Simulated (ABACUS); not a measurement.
## Mg2Ge: band structure with PBE

Mg2Ge:

```
Ge Mg
1.0
     0.00000    3.18900    3.18900
     3.18900    0.00000    3.18900
     3.18900    3.18900    0.00000
Ge Mg
1 2
Direct
  0.00000 0.00000 0.00000
  0.75000 0.75000 0.75000
  0.25000 0.25000 0.25000
```

```
Program                                       : ABACUS 3.10.1
Task                                          : band structure
Functional                                    : PBE
Potentials or basis                           : PseudoDojo NC FR 0.4 PBE standard
Cutoff                                        : 1361 eV
Density cutoff                                : 5442 eV
Basis                                         : DZP LCAO (the cutoffs set its grid)
Occupations                                   : fermi-dirac, width 0.05 eV
Spin                                          : no spin polarisation
Radial cutoff of the potentials (pseudo_rcut) : 7 bohr
Orbital files                                 : Ge Ge_confined-atom_7au_2s2p2d.orb, Mg Mg_confined-atom_8au_3s2p1d.orb
Density                                       : read from an earlier self-consistent run
Path                                          : G-X-W-K-G-L-U-W-L-K, U-X
Points for each segment of the path           : 10
SCF threshold on the density                  : 1e-07
Max SCF steps                                 : 100
Eigensolver                                   : genelpa
Mixing                                        : broyden
Mixing share                                  : 0.7
Symmetry key                                  : -1
Bands                                         : 27
```

* Band gap along the path: 0.43 eV, indirect (least direct gap 1.32 eV)

Levels at the corners of the path, in eV from the Fermi level:
| point | band 13 | band 14 | band 15 | band 16 | band 17 | band 18 | band 19 | band 20 | band 21 | band 22 |
| --- | --- | --- | --- | --- | --- | --- | --- | --- | --- | --- |
| Γ | -23.84 | -10.03 | -0.21 | -0.21 | -0.21 | 1.11 | 2.48 | 2.48 | 2.48 | 5.85 |
| X | -23.84 | -8.28 | -4.87 | -2.32 | -2.32 | 0.21 | 0.83 | 8.73 | 8.73 | 8.91 |
| W | -23.84 | -8.25 | -4.01 | -4.01 | -2.93 | 3.73 | 3.73 | 3.98 | 4.14 | 9.38 |
| K | -23.84 | -8.30 | -4.44 | -3.82 | -1.97 | 0.91 | 3.36 | 6.36 | 6.79 | 6.98 |
| Γ | -23.84 | -10.03 | -0.21 | -0.21 | -0.21 | 1.11 | 2.48 | 2.48 | 2.48 | 5.85 |
| L | -23.84 | -8.77 | -5.19 | -0.97 | -0.97 | 0.82 | 2.68 | 2.68 | 5.68 | 8.26 |
| U | -23.84 | -8.30 | -4.44 | -3.82 | -1.97 | 0.91 | 3.36 | 6.36 | 6.79 | 6.98 |
| W | -23.84 | -8.25 | -4.01 | -4.01 | -2.93 | 3.73 | 3.73 | 3.98 | 4.14 | 9.38 |
| L | -23.84 | -8.77 | -5.19 | -0.97 | -0.97 | 0.82 | 2.68 | 2.68 | 5.68 | 8.26 |
| K | -23.84 | -8.30 | -4.44 | -3.82 | -1.97 | 0.91 | 3.36 | 6.36 | 6.79 | 6.98 |
| U | -23.84 | -8.30 | -4.44 | -3.82 | -1.97 | 0.91 | 3.36 | 6.36 | 6.79 | 6.98 |
| X | -23.84 | -8.28 | -4.87 | -2.32 | -2.32 | 0.21 | 0.83 | 8.73 | 8.73 | 8.91 |

It took 0.88 s on 4 MPI ranks on Intel(R) Xeon(R) 6975P-C (Granite Rapids) (shared host), peak memory 0.48 GiB a rank.

Caveat: the atomic orbitals were generated for these runs and aren't a published set; the density is read from an earlier self-consistent run, whose mesh may be coarse; the basis of atomic orbitals isn't converged, which shifts pressures, moduli and gaps.
